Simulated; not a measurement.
The system is MoSe2, a slab with vacuum.

```
CELL_PARAMETERS angstrom
3.32106 0.00000 0.00000
-1.66053 2.87612 0.00000
0.00000 0.00000 22.89381
ATOMIC_POSITIONS crystal
Mo 0.33333 0.66667 0.85196
Mo 0.66667 0.33333 0.14804
Se 0.66667 0.33333 0.77976
Se 0.33333 0.66667 0.07576
Se 0.66667 0.33333 0.92424
Se 0.33333 0.66667 0.22024
```

Base run:

| Quantity | Value |
| --- | --- |
| Program | unnamed code |
| Functional | PBE |
| Potentials or basis | built-in PAW |
| Cutoff | 420 eV (not typed: the program's choice for these potentials) |
| k mesh | 9 × 9 × 2 |
| Occupations | fermi-dirac, width 0.05 eV |
| Spin | no spin polarisation |

Its results: band gap on the k mesh 1.28 eV, indirect (least direct gap 1.40 eV); largest force 0.251 eV/Å.

Task: The run is repeated on the same cell with these changes: functional from PBE to r2SCAN; cutoff from 420 eV (not typed: the program's choice for these potentials) to 500 eV (not typed: the program's choice for these potentials). What comes out?

Result: Band gap on the k mesh 1.36 eV, indirect (least direct gap 1.49 eV); largest force 0.020 eV/Å.

Caveats: the PAW data sets come from PBE, with cores solved anew for the run's functional, which leaves a small shift of forces and pressure (some runs).

Wall-clock times with 6 atoms in the input: PBE band structure, 38 s; r2SCAN band structure, 1.7 min. They ran on one thread of Intel Xeon at 2.3 GHz. Launch command: `dft run input.yaml --threads 1 --pin off --max-ram 3584MiB --backend cpu --events-out ev --progress --plain --runs-dir out`. Each time covers all that its run computed. The hosts were shared with other jobs. The program was a development build.
